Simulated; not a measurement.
# HgF2: the effect of functional

The system is HgF2.

```xyz
3
Lattice="0.0000 2.8243 2.8243 2.8243 0.0000 2.8243 2.8243 2.8243 0.0000" Properties=species:S:1:pos:R:3 pbc="T T T"
Hg    0.0000    0.0000    0.0000
F     4.2365    4.2365    4.2365
F     1.4122    1.4122    1.4122
```

The cell isn't the ideal one: volume scaled by 1.06.

Alike in all runs:

| Quantity | Value |
| --- | --- |
| Program | unnamed code |
| Task | single point |
| Potentials or basis | built-in PAW |
| Cutoff | 420 eV (not typed: the program's choice for these potentials) |
| k mesh | 8 × 8 × 8 |
| Occupations | fermi-dirac, width 0.05 eV |
| Spin | no spin polarisation |

```csv
functional,gap on the mesh (eV),pressure (GPa)
LDA,0.69,-9.7
PBE,?,?
PBEsol,0.80,-5.1
```

Problem. What does the run with functional PBE give?

Solution. gap on the mesh 0.93 eV; pressure -0.2 GPa.

Caveats: spin-orbit coupling is left out, which moves the levels of the heavy elements; the PAW data sets come from PBE, with cores solved anew for the run's functional, which leaves a small shift of forces and pressure (some runs).

Wall times with 3 atoms in the input: LDA single point, 1.5 s; PBE single point, 2 s; PBEsol single point, 2.1 s. They ran on 2 threads of Arm Neoverse N1. Each time covers all that its run computed. The hosts were shared, so the times are rough. The program was a development build.
